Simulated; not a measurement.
Structure from Materials Project entry mp-574283 (possibly hypothetical), not relaxed further.

An input for GdTe: DFT, PBE, all-electron LAPW, scalar-relativistic.

Command: `dft run input.yaml --threads 1 --pin off --max-ram 3072MiB --backend cpu --events-out ev --progress --plain --runs-dir out` The run took about 75 s on 1 thread of a shared machine.

```yaml
crystal:
  lattice:
    - [0.0, 3.1129287316, 3.1129287316]
    - [3.1129287316, 0.0, 3.1129287316]
    - [3.1129287316, 3.1129287316, 0.0]
  atoms:
    - { symbol: Gd, position: [0.0, 0.0, 0.0], spin: 7.0 }
    - { symbol: Te, position: [0.5, 0.5, 0.5] }
magnetization:
  spin_polarized: true
kpoints:
  mp_grid: { grid: [9, 9, 9] }
  band_path:
    path:
      - [0.0, 0.0, 0.0]
      - [0.5, 0.0, 0.5]
      - [0.625, 0.25, 0.625]
      - [0.375, 0.375, 0.75]
      - [0.0, 0.0, 0.0]
      - [0.5, 0.5, 0.5]
      - [0.5, 0.25, 0.75]
      - [0.5, 0.0, 0.5]
    npoints: 8
scf:
  occupations: { method: fermi_dirac, width: 0.05 }
hamiltonian:
  xc: pbe
  pseudopotentials: { kind: all_electron, lapw: { basis_error: 0.001 } }
output:
  forces: true
  stress: true
  eigenvalues: true
  populations: true
  dos: { projected: true, de: 0.2, e_range: [-14, 8] }
```

Set-up and iterations as logged by the program (the results part is left out, to be predicted):

```
Gd: projections on atomic orbitals take those of the free atom 1s2 2s2 2p6 3s2 3p6 3d10 4s2 4p6 4d10 4f7 5s2 5p6 5d1 6s2, of charge +0.00 (hamiltonian.pseudopotentials.projection_atoms)
Te: projections on atomic orbitals take those of the free atom 1s2 2s2 2p6 3s2 3p6 3d10 4s2 4p6 4d10 5s2 5p4, of charge +0.00 (hamiltonian.pseudopotentials.projection_atoms)
LAPW: plane waves up to 7.317 Å⁻¹, error target 1.0e-3 eV per atom; small_component_spin mean_spin; Te in spheres of 1.506 Å, 24 of its electrons in bands, Dirac shells []; Gd in spheres of 1.607 Å, 34 of its electrons in bands, Dirac shells []
Engine: dft
Pseudopotentials: kind: all_electron
Pseudopotential: Gd, LAPW, valence charge 34, Koelling and Harmon's equation, gaussian nucleus
Pseudopotential: Te, LAPW, valence charge 24, Koelling and Harmon's equation, gaussian nucleus
Functional definition: PBE
  parameter kappa = 0.804
  parameter beta = 0.06672455060314922
  exchange = pbe_x(kappa = kappa, mu = beta*pi^2/3)
  correlation = pbe_c(beta = beta)
Crystal: 2 atoms, lattice volume = 60.331 Å³
Basis set: ecut = 203.99560760706987 eV, 411 PW (Γ), exchange–correlation at level 2
Bands: 39, of which v1, the nominal top of the filled ones, is band 29 counted from 1 (28 counted from 0)
Symmetry: 48 space group operations
Space group: Fm-3m (ITA 225), of the structure as read, at distance tolerance 3.9e-5 Å
Magnetic group: BNS 225.116 (UNI 1618), of the structure as read, at distance tolerance 3.9e-5 Å
k-points: 35 of 729
Non-local potential: Gd, projectors of the file, none
Non-local potential: Te, projectors of the file, none
Initial density: superposition of atomic densities (chi_scale 0.1, normalization cell, long waves kept (reshape's long-wave potential 0.00 eV rms))
Starting moments: Σ|m| = 7 μB on 1 of 2 sites
Initial wavefunctions: plane waves of lowest kinetic energy (no species holds an atomic orbital)
Functional: x = pbe(κ = 0.804, μ = 0.2195149727645171), c = pbe(β = 0.06672455060314922)
iter 1 solved again at ethr=2.05e-4 eV; its pass at ethr=1.00e-1 eV (dr2=1.19e-1 eV) is discarded
SCF iter   1: F=—  HF=-491580.171063 eV  |F-HF|=—  |Δ(HF+E_count)|=         —  Δρ=6.12e-3 (↑3.99e-3 ↓6.12e-3)  dr2=1.19e-1  dr2_m=1.43e-3  β_m=0.30  ethr=2.05e-4  ⟨swp⟩=3.0  Hψ=16944  notcnv=0
Mixer restart at iter 1: flushing history
SCF iter   2: F=—  HF=-491580.219428 eV  |F-HF|=—  |Δ(HF+E_count)|=   4.84e-2  Δρ=5.55e-3 (↑3.85e-3 ↓5.55e-3)  dr2=1.17e-1  dr2_m=7.73e-4  β_m=0.42  ethr=2.05e-4  ⟨swp⟩=2.0  Hψ=8172  notcnv=0
SCF iter   3: F=—  HF=-491580.317548 eV  |F-HF|=—  |Δ(HF+E_count)|=   9.81e-2  Δρ=3.43e-3 (↑3.03e-3 ↓3.43e-3)  dr2=5.84e-2  dr2_m=5.93e-5  β_m=0.45  ethr=2.01e-4  ⟨swp⟩=2.0  Hψ=8125  notcnv=0
SCF iter   4: F=—  HF=-491580.398140 eV  |F-HF|=—  |Δ(HF+E_count)|=   8.06e-2  Δρ=2.51e-3 (↑2.51e-3 ↓2.27e-3)  dr2=3.09e-2  dr2_m=2.64e-4  β_m=0.15  ethr=1.01e-4  ⟨swp⟩=2.0  Hψ=8006  notcnv=0
SCF iter   5: F=—  HF=-491580.423715 eV  |F-HF|=—  |Δ(HF+E_count)|=   2.56e-2  Δρ=2.41e-3 (↑2.41e-3 ↓2.22e-3)  dr2=3.03e-2  dr2_m=1.66e-4  β_m=0.24  ethr=5.34e-5  ⟨swp⟩=2.4  Hψ=7681  notcnv=0
SCF iter   6: F=—  HF=-491580.484536 eV  |F-HF|=—  |Δ(HF+E_count)|=   6.08e-2  Δρ=1.27e-3 (↑1.25e-3 ↓1.27e-3)  dr2=9.47e-3  dr2_m=4.54e-6  β_m=0.41  ethr=5.23e-5  ⟨swp⟩=2.0  Hψ=8034  notcnv=0
iter 7 solved again at ethr=5.12e-7 eV; its pass at ethr=1.63e-5 eV (dr2=2.97e-4 eV) is discarded
SCF iter   7: F=—  HF=-491580.505985 eV  |F-HF|=—  |Δ(HF+E_count)|=         —  Δρ=3.52e-4 (↑2.93e-4 ↓3.52e-4)  dr2=2.94e-4  dr2_m=2.48e-5  β_m=0.55  ethr=5.12e-7  ⟨swp⟩=2.3  Hψ=13765  notcnv=0
the basis was enlarged: its passes take 543.9 KiB over the memory plan, 2 of 2 planned eigensolver slots
SCF iter   8: F=—  HF=-491580.507293 eV  |F-HF|=—  |Δ(HF+E_count)|=   1.31e-3  Δρ=1.29e-4 (↑1.22e-4 ↓1.29e-4)  dr2=7.57e-5  dr2_m=7.45e-7  β_m=0.77  ethr=5.06e-7  ⟨swp⟩=2.8  Hψ=8328  notcnv=0
SCF iter   9: F=—  HF=-491580.507312 eV  |F-HF|=—  |Δ(HF+E_count)|=   1.86e-5  Δρ=7.28e-5 (↑6.04e-5 ↓7.28e-5)  dr2=2.15e-5  dr2_m=2.77e-7  β_m=0.89  ethr=1.31e-7  ⟨swp⟩=2.2  Hψ=8152  notcnv=0
SCF iter  10: F=—  HF=-491580.507329 eV  |F-HF|=—  |Δ(HF+E_count)|=   1.72e-5  Δρ=1.97e-5 (↑1.89e-5 ↓1.97e-5)  dr2=2.10e-6  dr2_m=4.10e-9  β_m=0.94  ethr=3.71e-8  ⟨swp⟩=2.3  Hψ=8159  notcnv=0
SCF iter  11: F=—  HF=-491580.507328 eV  |F-HF|=—  |Δ(HF+E_count)|=   4.67e-7  Δρ=6.12e-6 (↑4.19e-6 ↓6.12e-6)  dr2=4.81e-8  dr2_m=5.77e-9  β_m=0.97  ethr=3.62e-9  ⟨swp⟩=2.0  Hψ=8137  notcnv=0
SCF iter  12: F=—  HF=-491580.507328 eV  |F-HF|=—  |Δ(HF+E_count)|=   4.98e-8  Δρ=3.08e-6 (↑3.08e-6 ↓2.92e-6)  dr2=8.22e-9  dr2_m=3.43e-9  β_m=0.99  ethr=8.30e-11  ⟨swp⟩=3.0  Hψ=8509  notcnv=0
SCF iter  13: F=—  HF=-491580.507329 eV  |F-HF|=—  |Δ(HF+E_count)|=   1.24e-7  Δρ=7.64e-7 (↑6.09e-7 ↓7.64e-7)  dr2=6.21e-10  dr2_m=1.42e-10  β_m=0.99  ethr=1.42e-11  ⟨swp⟩=3.0  Hψ=8844  notcnv=0
SCF iter  14: F=-491580.507329 eV  HF=-491580.507329 eV  |F-HF|=2.86e-8  |Δ(HF+E_count)|=   8.91e-9  Δρ=1.61e-6 (↑7.67e-7 ↓1.61e-6)  dr2=2.40e-9  dr2_m=6.37e-10  ethr=6.78e-12 (applied; sched 1.07e-12)  ⟨swp⟩=2.5  Hψ=8232  notcnv=0
```

Where the f shell is localised, expect the real compound to differ from this run without U.

(1) What pressure will this run report?

(2) What moment will the cell end with?

(3) Is there a band gap?

## Answers

(1) 0.97 GPa (positive in compression).

(2) 6.82 μB.

(3) none: bands cross the Fermi level, a metal.
